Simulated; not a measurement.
Space group R-3m:H (No. 166). a = 3.242 Å, b = 3.242 Å, c = 18.447 Å, α = 90.00°, β = 90.00°, γ = 120.00°
```json
{"atom": "K", "site": "3a", "symmetry": "-3m", "x": "0.0000", "y": "0.0000", "z": "0.0000"}
{"atom": "Sc", "site": "3b", "symmetry": "-3m", "x": "0.6667", "y": "0.3333", "z": "0.8333"}
{"atom": "O", "site": "6c", "symmetry": "3m", "x": "0.0000", "y": "0.0000", "z": "0.7742"}
```

Equation of state of this KScO$_{2}$ structure (not necessarily the ground state), with shape and atoms relaxed at each volume where symmetry leaves them free. Computed with DFT PBE, scalar-relativistic, plane waves, PAW.

Cutoff 420 eV; k points 9×9×9 on the computed 4-atom cell (Γ-centred); Gaussian smearing, width 0.02 eV; no spin polarisation.

```csv
V (Å³/atom),E − E(largest V) (meV/atom),P (GPa),gap on mesh (eV)
12.311,41.80,16.57,3.74
12.731,5.44,11.33,3.74
13.150,-18.29,6.91,3.73
13.570,-31.34,3.17,3.72
13.990,-35.39,0.01,3.71
14.409,-31.79,-2.68,3.69
14.829,-21.75,-4.94,3.66
15.389,0.00,-7.44,3.63
```

Fit a third-order Birch–Murnaghan equation to E(V).

V0 = 13.99 Å³/atom, B0 = 97 GPa, B0' = 4.6.

Cost: 8 runs of about 3.8 core-minutes in all, on Arm Neoverse V1 (shared hosts).